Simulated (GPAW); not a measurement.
Runs of GPAW 26.7.0 on CuF2. The structure is tetragonal, space group I4/mmm (No. 139). The conventional cell has a = 3.733 Å, b = 3.733 Å, c = 11.934 Å, α = 90.00°, β = 90.00°, γ = 90.00°. Cu (site symmetry 4/mmm) is surrounded by 4 F at 1.87 Å. Around F (site symmetry mmm) lie 2 Cu at 1.87 Å. The cell comes from a database or a generator and needn't be the stable form of this composition.

```tsv
task	level	potentials or basis	k mesh	cutoff (eV)	maxiter	convergence	ranks	band path	band points	gap on the mesh (eV)	pressure (GPa)
single point	LDA	the program's PAW data sets (release 1.2.1) made for this functional, pw	8 × 8 × 8	600	120	default	-	-	-	none	-2.8
band structure	PBEsol	PAW data sets generated in the run's folder for this functional, pw	7 × 7 × 7	800	150	-	-	GXYSGZS1NPY1Z,XP	100	-	(a)
band structure	LDA	the program's PAW data sets (release 1.2.1) made for this functional, pw	7 × 7 × 7	800	150	-	-	GXYSGZS1NPY1Z,XP	100	-	-3.5
single point	PBEsol	PAW data sets generated in the run's folder for this functional, pw	10 × 10 × 10	800	150	-	-	-	-	none	-1.0
```

Alike in all rows: no spin polarisation; cell as given; smearing fermi-dirac 0.05 eV.

Estimate the missing entries.

(a) -1.1.

Caveats: with these Cu and Au data sets, volumes or pressures lay over 1.5 % or 2 GPa off other programs in two to four cells of ten; an odd number of electrons without spin polarisation forces a metal; a magnetic or distorted state may lie lower; the run has no spin polarisation; semilocal functionals often make such compounds metallic where correlation or magnetic order opens a gap, which also shifts bond lengths; the cutoff is short for stress and forces, so pressures can be off by a GPa or more (some runs).

A k mesh can miss the band edges.

A gap of «none» marks a metal or a gap under the smearing width.

Not every run made on this cell is shown here.

Wall-clock times with 3 atoms in the input: LDA single point, 93 s; PBEsol single point, 6.9 min; PBEsol band structure, 7.4 min; LDA band structure, 9.9 min. They ran on one thread of various AMD EPYC and Arm Neoverse processors. Each time covers all that its run computed. The hosts were shared with other jobs, which can slow a run.
